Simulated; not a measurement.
A plane-wave DFT run (scalar-relativistic PAW potentials unless the input names others): input and command.

```yaml
crystal:
  lattice:
    - [2.9866962694, 0.0, 0.0]
    - [-1.4933481347, 2.5865548427, 0.0]
    - [0.0, 0.0, 3.9667873491]
  atoms:
    - { symbol: B, position: [0.0, 0.0, 0.25], spin: 2.0 }
    - { symbol: B, position: [0.0, 0.0, 0.75] }
    - { symbol: B, position: [0.3333333333, 0.6666666667, 0.25] }
    - { symbol: B, position: [0.6666666667, 0.3333333333, 0.75] }
basis:
  ecutwfc: 420
kpoints:
  mp_grid: { grid: [18, 18, 10] }
hamiltonian:
  xc: pbesol
scf:
  occupations: { method: gaussian, width: 0.1 }
  max_iter: 50
output:
  forces: true
  eigenvalues: true
  stress: true
```

```bash
dft run input.yaml --threads 1 --pin off --max-ram 2560MiB --backend cpu --events-out ev --progress --plain --runs-dir out
```

Task: What is wrong with this input?

Result: The program refuses it, because of a moment without spin polarisation (crystal.atoms[0].spin: not typed → 2.0). Without that key it is accepted.

Abridged log:
```
Error: inconsistent input (magnetization.spin_polarized): false but per-atom `spin:`, `per_species`, `initial_magnetization`, `magnetic_field`, or `spin_locking` is set
```